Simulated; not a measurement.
**BePd: atoms shaken at random, then relaxed with the cell**

Method: DFT, r2SCAN, all-electron LAPW, scalar-relativistic.

Command: `dft run input.yaml --threads 1 --pin off --max-ram 2048MiB --backend cpu --events-out ev --progress --plain --runs-dir out` The run took about 470 s on 1 thread of a shared machine.

```yaml
crystal:
  lattice:
    - [2.813, 0.0, 0.0]
    - [0.0, 2.813, 0.0]
    - [0.0, 0.0, 2.813]
  atoms:
    - { symbol: Be, position: [0.01126492, -0.01921106, 0.01180644] }
    - { symbol: Pd, position: [0.46292005, 0.58725967, 0.5535313] }
kpoints:
  mp_grid: { grid: [8, 8, 8] }
scf:
  occupations: { method: fermi_dirac, width: 0.05 }
hamiltonian:
  xc: r2scan
  pseudopotentials: { kind: all_electron, lapw: { basis_error: 0.001 } }
output:
  forces: true
  stress: true
relax:
  f_tol: 0.01
  max_steps: 80
  cell: {}
```

Spin polarisation is left out, and whether a magnetic state lies lower isn't shown here.

The cell comes from COD entry 9008808, which wasn't checked; take it as a given geometry. The listed cell was then made from it by scaling, straining or moving an atom.

Each frame lists the cell vectors (Å), then Cartesian positions (Å) and forces (eV/Å). Free energies count from the first step, -137729.6445 eV.

The walk took 10 evaluations in all; steps that aren't listed are left out.

Step 1: E = 0.0 meV, P = 6.81 GPa

```
cell 2.8130 0.0000 0.0000 0.0000 2.8130 0.0000 0.0000 0.0000 2.8130
Be    0.0317   -0.0540    0.0332    -0.813   1.433   0.715
Pd    1.3022    1.6520    1.5571     0.813  -1.433  -0.715
```

Step 2:

```
cell 2.8187 0.0256 0.0093 0.0256 2.7593 -0.0219 0.0093 -0.0219 2.8254
Be    0.0047    0.0078    0.0570
Pd    1.3516    1.5593    1.5323
```

Step 3: E = -264.7 meV, P = -5.49 GPa

```
cell 2.7965 0.0014 0.0072 0.0014 2.7781 0.0001 0.0072 0.0001 2.9618
Be   -0.0210    0.0745    0.0849    -0.108   0.142   0.093
Pd    1.3519    1.5044    1.5930     0.108  -0.142  -0.093
```

Step 4: E = -287.4 meV, P = -0.11 GPa

```
cell 2.7814 0.0001 0.0000 0.0001 2.8189 0.0000 0.0000 0.0000 2.8381
Be   -0.0358    0.0962    0.0921     0.000  -0.002   0.006
Pd    1.3548    1.5051    1.5124     0.000   0.002  -0.006
```

Step 5: E = -288.9 meV, P = 0.05 GPa

```
cell 2.7800 0.0000 0.0000 0.0000 2.8014 0.0000 0.0000 0.0000 2.8549
Be   -0.0359    0.0953    0.0933     0.000   0.000   0.000
Pd    1.3541    1.4960    1.5207     0.000   0.000   0.000
```

Step 6: E = -289.3 meV, P = -0.31 GPa

```
cell 2.7733 0.0000 0.0000 0.0000 2.7717 0.0000 0.0000 0.0000 2.8997
Be   -0.0358    0.0943    0.0947     0.000   0.000   0.000
Pd    1.3508    1.4801    1.5446     0.000   0.000   0.000
```

Step 7: E = -290.1 meV, P = 0.01 GPa

```
cell 2.7819 0.0001 0.0000 0.0001 2.7836 0.0000 0.0000 0.0000 2.8722
Be   -0.0358    0.0946    0.0938     0.000   0.001   0.000
Pd    1.3550    1.4866    1.5300     0.000  -0.001   0.000
```

Question: Give the energy and forces of step 2.

Answer: E = -179.3 meV, P = 4.94 GPa
```
Be    0.0047    0.0078    0.0570    -0.484   0.828   0.429
Pd    1.3516    1.5593    1.5323     0.484  -0.828  -0.429
```

Question: How does the relaxation end?

Answer: It converges, with a = 2.780 Å, b = 2.780 Å, c = 2.879 Å, α = 90.00°, β = 90.00°, γ = 90.00° (conventional cell, space group P4/mmm). The last solve (on a basis chosen afresh for the final cell, so its energy is not quite comparable) gives E = -290.3 meV, P = 0.00 GPa:
```
cell 2.7798 0.0000 0.0000 0.0000 2.7798 0.0000 0.0000 0.0000 2.8787
Be   -0.0359    0.0946    0.0940     0.000   0.000   0.000
Pd    1.3540    1.4845    1.5334     0.000   0.000   0.000
```
